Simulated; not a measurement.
Runs of the program on TiClO. The structure is orthorhombic, space group Pmmn (No. 59). The conventional cell has a = 3.380 Å, b = 3.790 Å, c = 8.030 Å, α = 90.00°, β = 90.00°, γ = 90.00°. Around Ti (site symmetry mm2) lie 2 O at 1.95 Å. Cl (site symmetry mm2) has 2 Ti at 2.32 Å as nearest neighbours. O (site symmetry mm2) is surrounded by 2 Ti at 1.95 Å.

```csv
level,U,hubbard projectors,double counting,gap on the mesh (eV),pressure (GPa),largest force (eV/Å)
PBEsol+U,Ti d U = 4 eV,ortho-atomic (the default),fll (the default),none,1.8,1.38
PBEsol+U,Ti d U = 5 eV,ortho-atomic (the default),fll (the default),none,2.8,1.50
PBEsol,-,-,-,none,-1.8,(c)
PBEsol+U,Ti d U = 3 eV,ortho-atomic (the default),fll (the default),none,0.8,(a)
PBEsol+U,Ti d U = 8 eV,ortho-atomic (the default),fll (the default),none,(b),1.87
PBEsol+U,Ti d U = 2 eV,ortho-atomic (the default),fll (the default),none,-0.3,1.43
PBEsol+U,Ti d U = 6 eV,ortho-atomic (the default),fll (the default),none,3.8,1.62
PBEsol+U,Ti d U = 1 eV,ortho-atomic (the default),fll (the default),none,-1.1,1.67
```

Alike in all rows: task projected density of states; potentials or basis built-in PAW; no spin polarisation; cell as given; k mesh 8 × 7 × 4; cutoff (eV) 420; smearing fermi-dirac 0.05 eV.

Problem. Estimate the missing entries.

Solution. (a) 1.28; (b) 6.1; (c) 1.84.

Caveats: the cell's inner coordinates are idealised or old, which leaves forces on the atoms; this functional lacks dispersion, which binds the layers, so the pressure and a relaxed spacing across them are unreliable; the PAW data sets come from PBE, with cores solved anew for the run's functional, which leaves a small shift of forces and pressure; the density of states is complete only up to the lowest level of the last band computed; U without spin polarisation on a metal has little footing (some runs); semilocal functionals often make such compounds metallic where correlation or magnetic order opens a gap, which also shifts bond lengths (some runs).

A gap of «none» marks a metal or a gap under the smearing width.

Cost: 8 timed runs behind this (inputs of 6 atoms) took 25 to 32 s of wall time each (median 31 s), on 2 threads of Arm Neoverse V1. Launch command: `dft run input.yaml --threads 2 --pin off --max-ram 5632MiB --backend cpu --events-out ev --progress --plain --runs-dir out`. The hosts were shared, and the program was a development build.
